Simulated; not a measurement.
Structure relaxation of Sr₂NiMoO₆

All numbers below come from DFT PBE, scalar-relativistic, plane waves, PAW. Cutoff 420 eV, Γ-centred k mesh, Gaussian smearing, collinear spin, first started from parallel moments.

This is the end of a relaxation of cell and atoms.

```
CELL_PARAMETERS angstrom
-2.78575 2.78575 3.99293
2.78575 -2.78575 3.99293
2.78575 2.78575 -3.99293
ATOMIC_POSITIONS crystal
Sr 0.75000 0.25000 0.50000
Sr 0.25000 0.75000 0.50000
Ni 0.50000 0.50000 0.00000
Mo 0.00000 0.00000 0.00000
O 0.24198 0.24198 0.00000
O 0.75802 0.75802 0.00000
O 0.20470 0.27916 0.48386
O 0.27916 0.79530 0.07446
O 0.79530 0.72084 0.51614
O 0.72084 0.20470 0.92554
```

Formation energies are uncorrected and refer to the elements' standard structures at the same level (O₂ as a molecule).

Task: What space group does it have?

Result: I4/m (No. 87). Conventional cell: a = 5.572 Å, c = 7.986 Å. Sr has 4 O at 2.61 Å, 4 O at 2.79 Å and 4 O at 3.02 Å (next Ni at 3.43 Å); Ni is coordinated by 6 O at 2.05–2.06 Å; Mo has 6 O at 1.93 Å; O on Wyckoff site e (2 atoms of the primitive cell) has 1 Mo at 1.93 Å and 1 Ni at 2.06 Å.

Task: How far does it lie from the elements in energy?

Result: -2.209 eV/atom.

Task: Is it a metal?

Result: No, the gap on the 8×8×8 mesh is 0.75 eV.

Task: What net moment does it keep?

Result: 0.20 μB per atom, with site moments up to 1.56 μB.

The final run used a 8×8×8 mesh on its 10-atom cell and 0.02 eV smearing.

Cost: 2 runs of about 13 core-minutes in all, on Arm Neoverse V2 (shared hosts).